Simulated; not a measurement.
Runs of the program on CrAgS2. Symmetry: R3m, No. 160, trigonal system. Conventional cell: a = 3.497 Å, b = 3.497 Å, c = 20.481 Å, α = 90.00°, β = 90.00°, γ = 120.00°. Ag (site symmetry 3m) has 4 S at 2.36 to 2.71 Å as nearest neighbours. Cr (site symmetry 3m) is surrounded by 6 S at 2.39 to 2.45 Å. Around S (site symmetry 3m) lie 3 Cr at 2.45 Å and 3 Ag at 2.71 Å. S (site symmetry 3m) has 1 Ag at 2.36 Å and 3 Cr at 2.39 Å as nearest neighbours.

```tsv
task	level	k mesh	smearing	atoms under strain	points for each segment of the path	gap on the mesh (eV)	pressure (GPa)	moment (μB)	largest force (eV/Å)
elastic constants	PBEsol	7 × 7 × 7	gaussian 0.01 eV	relaxed	-	0.63	-3.4	3.00	-
Born charges and dielectric tensor	PBEsol	9 × 9 × 9	gaussian 0.01 eV	-	-	0.63	-	3.00	-
single point	LDA	9 × 9 × 9	gaussian 0.02 eV	-	-	0.43	-7.1	3.00	0.64
band structure	HSE03	5 × 5 × 5	fermi-dirac 0.05 eV	-	4	(c)	(a)	3.00	0.53
band structure	HSEsol	5 × 5 × 5	fermi-dirac 0.05 eV	-	4	1.76	(b)	3.00	0.55
```

Alike in all rows: potentials or basis built-in PAW; spin collinear, ferromagnetic start; cell as given; cutoff (eV) 420.

Fill in the values left out.

(a) 1.4; (b) -2.1; (c) 1.68.

Caveats: a cell with one magnetic atom can't hold antiferromagnetic order, which such compounds often take; the PAW data sets come from PBE, with cores solved anew for the run's functional, which leaves a small shift of forces and pressure; odd divisions of the mesh miss points on the zone boundary, where band edges often lie, so the gap on the mesh can be too wide (some runs); the magnetic or orbital state may not be the lowest (some runs); the k mesh misses the band edges, so the gap on the mesh is wider than the one along the path (some runs); the thresholds are loose for stress (some runs); the cell is more than 3 GPa from zero pressure, which shifts response properties (some runs).

A k mesh can miss the band edges, and the runs leave out spin-orbit coupling on Ag.

Runs at the PBE level aren't shown here.

Time and hardware: 5 timed runs behind this (inputs of 4 atoms) needed 26 s to 10 min of wall time each (median 7.8 min), on 2 threads of various AMD EPYC, Arm Neoverse and Intel Xeon processors. Among them: LDA single point, 26 s; PBEsol elastic-constant run, 3 min; HSEsol band structure, 9.9 min; HSE03 band structure, 10 min. Launch command: `dft run input.yaml --threads 2 --pin off --max-ram 5632MiB --backend cpu --events-out ev --progress --plain --runs-dir out`. Each time covers all that its run computed. The hosts were shared, and the program was a development build.
